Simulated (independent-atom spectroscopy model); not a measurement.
Photoelectron survey of CuCl₂

Material: CuCl₂, density 3.395 g/cm³ (from a cell in the Crystallography Open Database). Simulated survey. Each area is atoms × Dirac-Hartree-Slater cross section × dipole angular factor (unpolarised light) × TPP-2M mean free path, with flat transmission and tabulated elemental binding energies, so there are no chemical shifts. The TPP-2M gap parameter is set to 0, which shortens the paths if the solid is an insulator. Listed are full shells bound by more than 14 eV, with kinetic energy above 150 eV and area above 1 % of the strongest (a doublet is listed only if both partners pass the cuts on binding and kinetic energy, and then whole if its stronger partner passes 1 %); Auger lines and the 2s levels of N, O and F are left out, and shallow levels are bands in real solids.

Conditions: photon energy 1486.7 eV, 54.7° between source and analyser.

| binding energy (eV) | assignment | relative intensity |
| --- | --- | --- |
| 18.0 | Cl 3s | 4.6 |
| 75.1 | Cu 3p3/2 | 19.9 |
| 77.3 | Cu 3p1/2 | 10.3 |
| 122.5 | Cu 3s | 11.4 |
| 200.0 | Cl 2p3/2 | 33.9 |
| 202.0 | Cl 2p1/2 | 17.4 |
| 270.0 | Cl 2s | 37.0 |
| 932.7 | Cu 2p3/2 | 100.0 |
| 952.3 | Cu 2p1/2 | 50.3 |
| 1096.7 | Cu 2s | 26.4 |

Question: How do the shares of the listed intensity compare with the atomic fractions?

Answer: Cu: 70.2 % of the intensity, 33.3 % of the atoms; Cl: 29.8 % of the intensity, 66.7 % of the atoms. Subshell cross sections and mean free paths differ from peak to peak.
